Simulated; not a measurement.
# TiSi2: the effect of functional

The system is TiSi2.

```
CELL_PARAMETERS angstrom
-1.45297 1.68899 4.15516
1.45297 -1.68899 4.15516
1.45297 1.68899 -4.15516
ATOMIC_POSITIONS crystal
Ti 0.00000 0.00000 0.00000
Si 0.67008 0.67008 0.00000
Si 0.32992 0.32992 0.00000
```

The cell comes from a database or a generator and needn't be the stable form of this composition.

The cell isn't the ideal one: volume scaled by 0.96.

Alike in all runs:

* Program: an electronic-structure code
* Task: single point
* Potentials or basis: all-electron LAPW, scalar-relativistic
* Basis error allowed: 0.002 eV/atom
* k mesh: 12 × 12 × 12
* Occupations: fermi-dirac, width 0.05 eV
* Spin: no spin polarisation

| functional | cutoff | pressure (GPa) | largest force (eV/Å) |
| --- | --- | --- | --- |
| LDA | 208 eV (chosen from the basis error) | -0.9 | 0.09 |
| PBEsol | 207 eV (chosen from the basis error) | 2.3 | 0.04 |
| r2SCAN | 208 eV (chosen from the basis error) | ? | ? |

Q: What does the run with functional r2SCAN give?

A: Pressure 3.7 GPa; largest force 0.08 eV/Å.

Wall times with 3 atoms in the input: LDA single point, 28 s; PBEsol single point, 28 s; r2SCAN single point, 32 s. They ran on 2 threads of Arm Neoverse V1. The times give a sense of scale, and aren't a controlled comparison. The hosts were shared, so the times are rough. The program was a development build.
